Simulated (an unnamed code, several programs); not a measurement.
A 4-atom cell of Si (P6_3/mmc) from a materials database, relaxed with r2SCAN in the unnamed code (plane waves, PAW): it is hexagonal, P6_3/mmc (No. 194); conventional cell a = 3.832 Å, c = 6.341 Å, 20.16 Å³ an atom. Si is surrounded by 4 Si at 2.35–2.37 Å. The cell was then scaled with its shape and fractional coordinates held, which makes it stiffer than a relaxed compression. The values are computed, spin-unpolarised, and not measurements.

```csv
V (Å³/atom),E (meV/atom)
18.952,24.96
19.557,6.04
20.161,0.00
21.371,19.42
```

Problem. Pass a cubic E = c₀ + c₁u + c₂u² + c₃u³, with u = V − 20.010 Å³, through these points.

Solution. c₀ = 0.40, c₁ = -5.022, c₂ = 15.777, c₃ = -1.3373 (meV and Å³).

Problem. Where is the minimum, and what bulk modulus follows?

Solution. dE/du = 0 at u = +0.163, so V₀ = 20.17 Å³. B = V₀ d²E/dV² = 20.17 × (2c₂ + 6c₃u) = 20.17 × 30.249 = 610 meV/Å³, and 1 meV/Å³ is 0.16022 GPa: 98 GPa. A third-order Birch-Murnaghan fit to all five points gives 20.17 Å³ and 97 GPa.

Problem. Predict the energy and the pressure at the withheld volume, 20.766 Å³.

Solution. With u = +0.756: E ≈ 5.04 meV and P = −dE/dV ≈ -2.65 GPa. The run gives 5.00 meV and, from its stress, -2.64 GPa.

Timing: 5 of the runs behind this (r2SCAN single point; inputs of 4 atoms) took 2.2 to 2.6 s of wall time each (median 2.5 s), on 2 threads of Arm Neoverse V1. Launch command: `dft run input.yaml --threads 2 --pin off --max-ram 2764MiB --backend cpu --events-out ev --progress --plain --runs-dir out`. The hosts were shared, and the unnamed code was a development build.
